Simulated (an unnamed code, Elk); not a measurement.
## Bands of SnO₂

```yaml
crystal:
  lattice:
    - [4.73735, 0.00000, 0.00000]
    - [0.00000, 4.73735, 0.00000]
    - [0.00000, 0.00000, 3.18640]
  atoms:
    - { symbol: Sn, position: [0.00000, 0.00000, 0.00000] }
    - { symbol: Sn, position: [0.50000, 0.50000, 0.50000] }
    - { symbol: O, position: [0.30562, 0.30562, 0.00000] }
    - { symbol: O, position: [0.19438, 0.80562, 0.50000] }
    - { symbol: O, position: [0.69438, 0.69438, 0.00000] }
    - { symbol: O, position: [0.80562, 0.19438, 0.50000] }
```

Atom numbers follow the list: Sn1, Sn2, O3, O4, O5, O6.

The cell comes from COD entry 2101853, which wasn't checked; take it as a given geometry.

No spin–orbit coupling, which matters for the heavy atoms here.

The calculation used Elk 11.2.3 with local patches, DFT, PBE, all-electron APW+lo, Dirac cores, scalar-relativistic bands.

Numerical set-up: a Γ-centred 4×4×6 k mesh, Fermi–Dirac smearing of 0.0272 eV, R·Kmax = 7.5 on the mean sphere radius, lmax = 10, no spin polarisation; the unnamed code's LAPW agrees with Elk's plain run of this crystal within 0.15 eV in the gap (where the two part, Elk's levels and gaps are left out).

Points in fractions of the reciprocal vectors of this cell: Γ (0, 0, 0), X (0, 0.5, 0), M (0.5, 0.5, 0), Z (0, 0, 0.5), R (0, 0.5, 0.5), A (0.5, 0.5, 0.5). The path runs Γ–X–M–Γ–Z–R–A–Z–X. Energies are in eV from the top of the valence band; (×n) counts levels within 4 meV of each other, which need not be degenerate by symmetry.

(1) Is there a gap, and where are the band edges?

(2) List the levels between -20 and 10 eV at the symmetry points.

(3) What is the character of the state at the top of the valence band on the path?

(4) What is the character of the state at the bottom of the conduction band on the path?

Results:

(1) 1.24 eV, direct at Γ.

(2) 
Γ: -19.95, -19.86, -19.84 (×2), -18.97, -17.13 (×2), -15.29, -8.18, -4.11 (×2), -3.96, -3.12, -2.02, -1.92, -1.25 (×2), -0.79 (×2), 0.00, 1.24, 6.20, 6.35 (×2)
X: -19.91 (×2), -19.85 (×2), -18.23 (×2), -16.04 (×2), -6.60 (×2), -3.11 (×2), -2.97 (×2), -2.00 (×2), -1.21 (×2), -0.64 (×2), 4.44 (×2), 7.13 (×2)
M: -19.90 (×2), -19.83 (×2), -17.26 (×2), -17.13 (×2), -5.52 (×2), -3.92 (×2), -3.02 (×2), -2.01 (×2), -1.33 (×2), -0.90 (×2), 4.87 (×2), 7.56 (×2)
Z: -19.95 (×2), -19.89 (×2), -19.85 (×2), -17.23 (×2), -15.64 (×2), -7.22 (×2), -4.25 (×2), -3.78 (×2), -2.67 (×2), -1.66 (×2), -1.26 (×2), 6.19 (×2), 9.79 (×2)
R: -19.95 (×2), -19.88 (×2), -19.83 (×2), -17.54 (×2), -15.42 (×2), -6.91 (×2), -5.61 (×2), -4.22 (×2), -1.75 (×2), -1.10 (×2), -0.72 (×2), 6.47 (×2), 8.08 (×2)
A: -19.95 (×2), -19.88 (×2), -19.84 (×2), -17.04 (×2), -15.72 (×2), -8.00 (×2), -5.03 (×2), -2.59 (×2), -2.41 (×2), -0.96 (×2), -0.84 (×2), 4.84 (×2), 8.97 (×2)

(3) O p 72 % inside the spheres, with 28 % between them (or in higher l).

(4) Sn s 35 %, O s 27 % inside the spheres, with 36 % between them (or in higher l).

Wall-clock times with 6 atoms in the input: unnamed code, 96 s on 2 threads of Arm Neoverse V2. The hosts were shared, and the unnamed code was a development build.
